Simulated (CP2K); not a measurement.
# TaSe2 under changes of volume

One of the cells (23.469 Å³/atom); the others are scaled copies at fixed shape and fractional positions:

```
CELL_PARAMETERS angstrom
3.50985 0.00000 0.00000
-1.75492 3.03962 0.00000
0.00000 0.00000 6.59960
ATOMIC_POSITIONS crystal
Ta 0.00000 0.00000 0.00000
Se 0.33333 0.66667 0.24661
Se 0.66667 0.33333 0.75339
```

The cell is a database's computed one.

```yaml
Program: CP2K 2026.2
Functional: PBEsol
Potentials_or_basis: POTENTIAL_UZH Ta GTH-PBE-q13, Se GTH-PBE-q6; TZVP-MOLOPT-PBE-GTH basis
Density_cutoff: 6123 eV
k_mesh: 9 × 9 × 4
Occupations: fermi-dirac, width 0.05 eV
Spin: no spin polarisation
```

| volume (Å³/atom) | energy over the lowest point (meV/atom) | pressure (GPa) | largest force (eV/Å) |
| --- | --- | --- | --- |
| 22.061 | 18.36 | 5.7 | 1.176 |
| 22.531 | 5.55 | 3.1 | 0.820 |
| 23.000 | 0.00 | 0.8 | 0.490 |
| 23.469 | 0.99 | -1.4 | 0.185 |
| 23.939 | 7.88 | -3.3 | 0.098 |
| 24.408 | 20.08 | -5.0 | 0.361 |
| 24.878 | ? | ? | ? |

Task: What does the run at 24.878 Å³/atom give?

Result: Energy over the lowest point 37.05 meV/atom; pressure -6.5 GPa; largest force 0.605 eV/Å.

Worked out: A Birch-Murnaghan fit of order 3 (a polynomial in V^(-2/3)) to the other rows has its minimum at 23.16 Å³/atom with B0 = V·E''(V) = 106 GPa and B' = 4.1 at fixed shape and positions, which overstates the stiffness. It gives 37.12 meV/atom at 24.878 Å³/atom, against the run's 37.05, and -dE/dV = -6.6 GPa, against -6.5.

Energies are extrapolated to zero smearing.

Caveats: the potentials were made for another functional, which shifts forces and pressure; this functional lacks dispersion, which binds the layers, so the pressure and a relaxed spacing across them are unreliable; the basis of atomic orbitals isn't converged, which shifts pressures, moduli and gaps.

Cost: 7 timed runs behind this (PBEsol single point; inputs of 3 atoms) took 27 to 34 s of wall time each (median 28 s), on one thread of Intel Xeon 6975P-C (Granite Rapids). Launch command: `OMP_NUM_THREADS=1 cp2k.psmp -i tase2_eos.inp -o tase2_eos.out`. The hosts were shared, so the times are rough.
